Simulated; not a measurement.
Wanted: the native input for a run.

| Item | Value |
| --- | --- |
| Task | single point |
| Functional | PBE |
| Potentials or basis | built-in PAW |
| Cutoff | 420 eV (not typed: the program's choice for these potentials) |
| k mesh | 8 × 8 × 5 |
| Occupations | fermi-dirac, width 0.05 eV |
| Spin | no spin polarisation |

Crystal: Te2Pd (Merenskyite).

```
CELL_PARAMETERS angstrom
4.03650 0.00000 0.00000
-2.01825 3.49571 0.00000
0.00000 0.00000 5.12620
ATOMIC_POSITIONS crystal
Te 0.66667 0.33333 0.75000
Te 0.33333 0.66667 0.25000
Pd 0.00000 0.00000 0.00000
```

The input as run:

input.yaml

```yaml
crystal:
  lattice:
    - [4.0365, 0.0, 0.0]
    - [-2.01825, 3.4957115424, 0.0]
    - [0.0, 0.0, 5.1262]
  atoms:
    - { symbol: Te, position: [0.6666666667, 0.3333333333, 0.75] }
    - { symbol: Te, position: [0.3333333333, 0.6666666667, 0.25] }
    - { symbol: Pd, position: [0.0, 0.0, 0.0] }
hamiltonian:
  xc: pbe
  pseudopotentials: { kind: paw }
kpoints:
  mp_grid: { grid: [8, 8, 5] }
scf:
  occupations: { method: fermi_dirac, width: 0.05 }
output:
  forces: true
  stress: true
  eigenvalues: true
```

Potentials or basis: built-in PAW.

Command:

```bash
$ dft run input.yaml --threads 2 --pin off --max-ram 5120MiB --backend cpu --events-out ev --progress --plain --runs-dir out
```

It gave:

* Pressure: 6.9 GPa
* Largest force: 0.943 eV/Å
* Band gap on the k mesh: none (metal or under the smearing width)

Caveat: the cell's inner coordinates are idealised or old, which leaves forces on the atoms.

Wall time 2.2 s on 2 threads of Arm Neoverse V1 (shared host), peak memory 0.38 GiB.
